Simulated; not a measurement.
# SnO2 (Cassiterite) (P4_2/mnm): notebook, part 2 of 3

The steps go on from the part before.

## 4. Band structure, PBEsol

Contents of input.yaml:

```yaml
crystal:
  lattice:
    - [4.738, 0.0, 0.0]
    - [0.0, 4.738, 0.0]
    - [0.0, 0.0, 3.1865]
  atoms:
    - { symbol: Sn, position: [0.5, 0.5, 0.5] }
    - { symbol: Sn, position: [0.0, 0.0, 0.0] }
    - { symbol: O, position: [0.8071, 0.1929, 0.5] }
    - { symbol: O, position: [0.6929, 0.6929, 0.0] }
    - { symbol: O, position: [0.1929, 0.8071, 0.5] }
    - { symbol: O, position: [0.3071, 0.3071, 0.0] }
hamiltonian:
  xc: pbesol
  pseudopotentials: { kind: paw }
kpoints:
  mp_grid: { grid: [6, 6, 8] }
  band_path:
    path:
      - [[0.0, 0.0, 0.0], [0.0, 0.5, 0.0], [0.5, 0.5, 0.0], [0.0, 0.0, 0.0], [0.0, 0.0, 0.5], [0.0, 0.5, 0.5], [0.5, 0.5, 0.5], [0.0, 0.0, 0.5]]
      - [[0.0, 0.5, 0.0], [0.0, 0.5, 0.5]]
      - [[0.5, 0.5, 0.0], [0.5, 0.5, 0.5]]
    npoints: 14
scf:
  occupations: { method: fermi_dirac, width: 0.05 }
  n_extra_bands: 15
output:
  forces: true
  stress: true
  eigenvalues: true
  fatbands: false
  write_density: true
  write_potential: true
  elf: true
  volumetric_format: npy
```

Potentials or basis: built-in PAW.

Launch:

```bash
$ dft run input.yaml --threads 2 --pin off --max-ram 5632MiB --backend cpu --events-out ev --progress --plain --runs-dir out
```

The program printed:

```text
Warning: RAYON_NUM_THREADS=2 ignored (pool sized by the plan → 2); use --threads N
scf.n_extra_bands = 15 over 26 filled bands (N_el = 52.0): the run solves 41 bands
Engine: dft, x86_64-unknown-linux-gnu
Pseudopotentials: kind: paw
Pseudopotential: Sn, paw, valence charge 14, recommended cutoff 420 eV (normal), Sn.paw
Pseudopotential: O, paw, valence charge 6, recommended cutoff 420 eV (normal), O.paw
Functional definition: PBEsol
  exchange = pbesol_x
  correlation = pbesol_c
Crystal: 6 atoms, lattice volume = 71.533 Å³
Basis set: ecut = 420 eV, 1411 PW (Γ), exchange–correlation on 64×64×48 points (8 copies of the dense FFT grid, shifted against one another)
Bands: 41, of which v1, the nominal top of the filled ones, is band 26 counted from 1 (25 counted from 0)
Symmetry: 16 space group operations
Space group: P42/mnm (ITA 136), of the structure as read, at distance tolerance 4.2e-5 Å
k-points: 50 of 288
Non-local potential: Sn, projectors of the file, l = 0: 2, l = 1: 2, l = 2: 2, l = 3: 2
Non-local potential: O, projectors of the file, l = 0: 2, l = 1: 2, l = 2: 1
PAW form: soft (Blöchl's): semilocal exchange-correlation on the pseudo side does not see the compensation charge
PAW frozen core: Sn, regenerated for the run's functional, and the local potential with it (the file was generated under x = pbe(κ = 0.804, μ = 0.2195149727645171), c = pbe(β = 0.06672455060314922))
PAW frozen core: O, regenerated for the run's functional, and the local potential with it (the file was generated under x = pbe(κ = 0.804, μ = 0.2195149727645171), c = pbe(β = 0.06672455060314922))
PAW one-centre angular grid: Sn, 590 points (default); XC on 64 Gauss nodes
PAW one-centre angular grid: O, 110 points (default); XC on 64 Gauss nodes
Initial density: superposition of atomic densities (neutral atoms: chi_scale 0, normalization atom), corrected by the library's trained network
Initial wavefunctions: pseudopotential atomic-orbital guess
Functional: x = pbesol(κ = 0.804, μ = 0.12345679012345678), c = pbesol(β = 0.046)
SCF iter   1: F=—  HF=-14143.084766 eV  |F-HF|=—  |Δ(HF+E_count)|=         —  Δρ=1.60e-2  dr2=1.44e-1  ethr=1.77e-3  ⟨swp⟩=5.7  Hψ=9010  notcnv=0  defer=173
preconditioner: auto → Resta (q_TF=auto, 2.587 Å⁻¹)  ε∞=2.8  [insulator: Δε(μ)=1.045 eV  Ē_g=23.321 eV  σ=0.050 eV  W_gap=1.00  n_scr=18 (ndim 8)  ℏωp=31.7 eV  f_vac=0.027  D(μ)=0.00/eV (n_scr^D=0)  ε∞_Penn≈2.8]
SCF iter   2: F=—  HF=-14143.043681 eV  |F-HF|=—  |Δ(HF+E_count)|=   4.11e-2  Δρ=2.72e-3  dr2=2.34e-3  ethr=2.78e-4  ⟨swp⟩=2.0  Hψ=3088  notcnv=0  defer=503
SCF iter   3: F=—  HF=-14143.043371 eV  |F-HF|=—  |Δ(HF+E_count)|=   3.10e-4  Δρ=1.18e-3  dr2=5.61e-4  ethr=4.51e-6  ⟨swp⟩=2.1  Hψ=2767  notcnv=0  defer=503
SCF iter   4: F=—  HF=-14143.043406 eV  |F-HF|=—  |Δ(HF+E_count)|=   3.50e-5  Δρ=3.15e-4  dr2=5.93e-5  ethr=1.08e-6  ⟨swp⟩=2.0  Hψ=2173  notcnv=0  defer=503
SCF iter   5: F=—  HF=-14143.043345 eV  |F-HF|=—  |Δ(HF+E_count)|=   6.06e-5  Δρ=4.24e-5  dr2=1.37e-6  ethr=1.14e-7  ⟨swp⟩=2.0  Hψ=2847  notcnv=0  defer=503
SCF iter   6: F=-14143.043347 eV  HF=-14143.043347 eV  |F-HF|=8.72e-9  |Δ(HF+E_count)|=   1.34e-6  Δρ=4.69e-6  dr2=1.46e-8  ethr=1.92e-10  ⟨swp⟩=16.4  Hψ=17251  notcnv=0
SCF 1 converged in 6 iterations: F = -14143.043347 eV  dr2 = 1.46e-8
NSCF: frozen V_eff on 129 k-points
SCF converged after 6 iterations
Free energy (F): -14143.043347 eV
Harris-Foulkes:  -14143.043347 eV  (|F-HF|=8.72e-9)
Internal energy: -14143.043347 eV  (E = F + TS)
E sigma→0 (E₀):  -14143.043347 eV
Entropy (-TS):   -0.000000 eV (-0.000 meV/atom)
Fermi energy:    9.999000 eV
--- Per-component energies (eV) ---
  E_band       = -120.448231
  E_kinetic    = 1082.462510
  E_local      = -2858.523335  (includes V_loc(G=0)·N_el)
  E_nonlocal   = 139.466057
  E_hartree    = 1484.076674
  E_xc         = -1044.358708
  E_vxc        = -562.624524  (∫ρ·V_xc dr)
  E_paw        = -8764.035568  (= ΣΔE_a)
  E_vpaw       = -889.393537  (= ΣTr[D̂ρ^β])
  E_aug_tail   = 0.009971  (compensation charges beyond the density's cutoff)
  E_ewald      = -4182.851779
  E_core_change = 0.710831  (= ΣΔE_core)
  E_smearing   = -0.000000  (= −TS)
  E_closure    = -0.000000  (closes the sum)
  Σ components = -14143.043347   (vs F -14143.043347, Δ=0.00e0)
--- Forces (eV/Å), atoms counted from 1 ---
  atom   1  Sn     0.00000000     0.00000000    -0.00000000
  atom   2  Sn     0.00000000    -0.00000000     0.00000000
  atom   3  O     -0.14868071     0.14868071     0.00000000
  atom   4  O      0.14868071     0.14868071    -0.00000000
  atom   5  O      0.14868071    -0.14868071    -0.00000000
  atom   6  O     -0.14868071    -0.14868071     0.00000000
  max |Σ_I F_I| component: 2.78e-17 eV/Å
--- Stress (GPa, compression-positive) ---
        4.054866       0.000000       0.000000
        0.000000       4.054866       0.000000
        0.000000       0.000000       5.981340
  P = ⅓ Tr σ = 4.6970 GPa (46.970 kbar)
--- Band table (eV; the first three rows and the last of 50) ---
  k-point 0: bands = ["-11.6648", "-10.8967", "-10.5887", "-10.5725", "-10.5725", "-10.4797", "-10.4345", "-10.3428", "-10.3139", "-10.3139", "-9.4997", "-7.6320", "-7.6320", "-5.8098", "1.2159", "5.2779", "5.2779", "5.3775", "6.2350", "7.3189", "7.4360", "8.1554", "8.1554", "8.6089", "8.6089", "9.3976", "10.5792", "15.4374", "15.5882", "15.5882", "19.6648", "19.8647", "21.3781", "21.3781", "21.8329", "21.9033", "24.5587", "25.8167", "28.3110", "28.8293", "28.8293"]
  k-point 1: bands = ["-11.5874", "-10.7963", "-10.7297", "-10.7297", "-10.5595", "-10.4949", "-10.4279", "-10.3433", "-10.3355", "-10.3355", "-9.4224", "-7.3754", "-7.3754", "-5.9293", "1.1943", "5.2496", "5.4261", "5.4261", "6.3068", "6.3391", "7.3137", "7.5628", "7.5628", "8.6464", "8.6464", "9.2640", "11.5544", "15.7667", "16.2479", "16.2479", "18.7221", "20.7680", "21.3144", "21.3144", "21.6556", "21.8052", "24.3212", "24.8001", "26.7188", "26.7188", "29.2908"]
  k-point 2: bands = ["-11.3841", "-11.0472", "-11.0472", "-10.6300", "-10.4921", "-10.4815", "-10.4106", "-10.3767", "-10.3767", "-10.3460", "-9.1422", "-6.8141", "-6.8141", "-6.3076", "1.1973", "4.6841", "5.0858", "5.7779", "5.7779", "6.5240", "6.5240", "6.6423", "6.8392", "8.5452", "8.5452", "8.8862", "13.1779", "16.2575", "17.6892", "17.6892", "18.0889", "21.0007", "21.0805", "21.0805", "21.5886", "21.7553", "23.4577", "24.0122", "25.1496", "25.1496", "28.1659"]
  k-point 49: bands = ["-11.4162", "-11.4162", "-10.9050", "-10.9050", "-10.4331", "-10.4331", "-10.3611", "-10.3611", "-10.3143", "-10.3143", "-7.5857", "-7.5857", "-6.1591", "-6.1591", "1.3002", "1.3002", "4.2949", "4.2949", "6.8370", "6.8370", "6.9300", "6.9300", "8.4107", "8.4107", "8.5528", "8.5528", "14.2207", "14.2207", "18.1038", "18.1038", "20.3093", "20.3093", "20.4678", "20.4678", "22.3849", "22.3849", "24.5092", "24.5092", "25.0467", "25.0467", "27.0131"]
```

bands.tsv:

```text
# k_distance	band_0	band_1	band_2	band_3	band_4	band_5	band_6	band_7	band_8	band_9	band_10	band_11	band_12	band_13	band_14	band_15	band_16	band_17	band_18	band_19	band_20	band_21	band_22	band_23	band_24	band_25	band_26	band_27	band_28	band_29	band_30	band_31	band_32	band_33	band_34	band_35	band_36	band_37	band_38	band_39	band_40
[... 149 lines left out ...]
7.485399	-21.415249	-21.415249	-20.904034	-20.904034	-20.432062	-20.432062	-20.360145	-20.360145	-20.313307	-20.313307	-17.584715	-17.584715	-16.158085	-16.158085	-8.698766	-8.698766	-5.704055	-5.704055	-3.161955	-3.161955	-3.069018	-3.069018	-1.588304	-1.588304	-1.446188	-1.446188	4.221743	4.221743	8.104770	8.104770	10.310289	10.310289	10.468792	10.468792	12.385880	12.385880	14.510170	14.510170	15.047740	15.047740	17.014070
```

It took 16 s on 2 threads of Intel Xeon at 2.50GHz (Skylake/Cascade Lake), shared host; peak memory 0.52 GiB.

Results:

- Free energy: -14143.0433 eV
- Pressure: 4.7 GPa
- Largest force: 0.210 eV/Å
- Band gap on the k mesh: 1.18 eV, direct
- Band gap along the path: 1.18 eV, direct

Forces in eV/Å, atoms in the order of the input:
```
Sn   0.000  0.000  0.000
Sn   0.000  0.000  0.000
O   -0.149  0.149  0.000
O    0.149  0.149  0.000
O    0.149 -0.149  0.000
O   -0.149 -0.149  0.000
```

Levels at the corners of the path, in eV from the valence-band top:
```
point  band 22  band 23  band 24  band 25  band 26  band 27  band 28  band 29  band 30  band 31
    Γ    -1.24    -1.24    -0.79    -0.79     0.00     1.18     6.04     6.19     6.19    10.27
    X    -1.98    -1.20    -1.20    -0.65    -0.65     4.36     4.36     6.94     6.94    10.84
    M    -1.99    -1.32    -1.32    -0.91    -0.91     4.76     4.76     7.39     7.39    10.87
    Γ    -1.24    -1.24    -0.79    -0.79     0.00     1.18     6.04     6.19     6.19    10.27
    Z    -2.63    -1.69    -1.69    -1.28    -1.28     6.15     6.15     9.60     9.60    10.55
    R    -1.76    -1.12    -1.12    -0.71    -0.71     6.43     6.43     7.92     7.92    10.92
    A    -2.47    -0.99    -0.99    -0.84    -0.84     4.82     4.82     8.71     8.71    10.91
    Z    -2.63    -1.69    -1.69    -1.28    -1.28     6.15     6.15     9.60     9.60    10.55
    X    -1.98    -1.20    -1.20    -0.65    -0.65     4.36     4.36     6.94     6.94    10.84
    R    -1.76    -1.12    -1.12    -0.71    -0.71     6.43     6.43     7.92     7.92    10.92
    M    -1.99    -1.32    -1.32    -0.91    -0.91     4.76     4.76     7.39     7.39    10.87
    A    -2.47    -0.99    -0.99    -0.84    -0.84     4.82     4.82     8.71     8.71    10.91
```

Caveat: the pressure holds a Pulay correction of +0.9 GPa for the finite cutoff; spin-orbit coupling is left out, which moves the levels of the heavy elements; the PAW data sets come from PBE, with cores solved anew for the run's functional, which leaves a small shift of forces and pressure. Expect the measured gap to be larger: semilocal functionals such as PBEsol lack the derivative discontinuity.

## 5. Band structure, r2SCAN

Edit input.yaml of step 4 so:

```diff
@@ -13,3 +13,3 @@
 hamiltonian:
-  xc: pbesol
+  xc: r2scan
   pseudopotentials: { kind: paw }
@@ -31,5 +31 @@
   fatbands: false
-  write_density: true
-  write_potential: true
-  elf: true
-  volumetric_format: npy
```

Launch:

```bash
$ dft run input.yaml --threads 2 --pin off --max-ram 5632MiB --backend cpu --events-out ev --progress --plain --runs-dir out
```

It took 31 s on 2 threads of Intel Xeon at 2.50GHz (Skylake/Cascade Lake), shared host; peak memory 0.59 GiB.

It converged, with:

| Property | Result |
| --- | --- |
| Free energy | -14352.4141 eV |
| Pressure | 3.3 GPa |
| Largest force | 0.242 eV/Å |
| Band gap on the k mesh | 1.96 eV, direct |
| Band gap along the path | 1.96 eV, direct |

Forces on the atoms (eV/Å):
```
Sn   0.000  0.000  0.000
Sn   0.000  0.000  0.000
O   -0.171  0.171  0.000
O    0.171  0.171  0.000
O    0.171 -0.171  0.000
O   -0.171 -0.171  0.000
```

Stress tensor (GPa, compression positive):
```
2.93 0.00 0.00
0.00 2.93 0.00
0.00 0.00 4.15
```

Levels at the corners of the path, in eV from the valence-band top:
| point | band 22 | band 23 | band 24 | band 25 | band 26 | band 27 | band 28 | band 29 | band 30 | band 31 |
| --- | --- | --- | --- | --- | --- | --- | --- | --- | --- | --- |
| Γ | -1.19 | -1.19 | -0.77 | -0.77 | 0.00 | 1.96 | 6.91 | 7.15 | 7.15 | 11.25 |
| X | -1.95 | -1.14 | -1.14 | -0.63 | -0.63 | 5.15 | 5.15 | 7.88 | 7.88 | 12.00 |
| M | -1.94 | -1.27 | -1.27 | -0.93 | -0.93 | 5.57 | 5.57 | 8.31 | 8.31 | 12.02 |
| Γ | -1.19 | -1.19 | -0.77 | -0.77 | 0.00 | 1.96 | 6.91 | 7.15 | 7.15 | 11.25 |
| Z | -2.54 | -1.69 | -1.69 | -1.29 | -1.29 | 7.07 | 7.07 | 10.65 | 10.65 | 11.66 |
| R | -1.73 | -1.12 | -1.12 | -0.65 | -0.65 | 7.35 | 7.35 | 8.97 | 8.97 | 12.06 |
| A | -2.37 | -0.98 | -0.98 | -0.86 | -0.86 | 5.74 | 5.74 | 9.69 | 9.69 | 12.03 |
| Z | -2.54 | -1.69 | -1.69 | -1.29 | -1.29 | 7.07 | 7.07 | 10.65 | 10.65 | 11.66 |
| X | -1.95 | -1.14 | -1.14 | -0.63 | -0.63 | 5.15 | 5.15 | 7.88 | 7.88 | 12.00 |
| R | -1.73 | -1.12 | -1.12 | -0.65 | -0.65 | 7.35 | 7.35 | 8.97 | 8.97 | 12.06 |
| M | -1.94 | -1.27 | -1.27 | -0.93 | -0.93 | 5.57 | 5.57 | 8.31 | 8.31 | 12.02 |
| A | -2.37 | -0.98 | -0.98 | -0.86 | -0.86 | 5.74 | 5.74 | 9.69 | 9.69 | 12.03 |

Caveat: spin-orbit coupling is left out, which moves the levels of the heavy elements; the PAW data sets come from PBE, with cores solved anew for the run's functional, which leaves a small shift of forces and pressure. r2SCAN opens gaps a little over a GGA but as a rule still falls short of measured ones.

(Continued in part 3 of 3.)
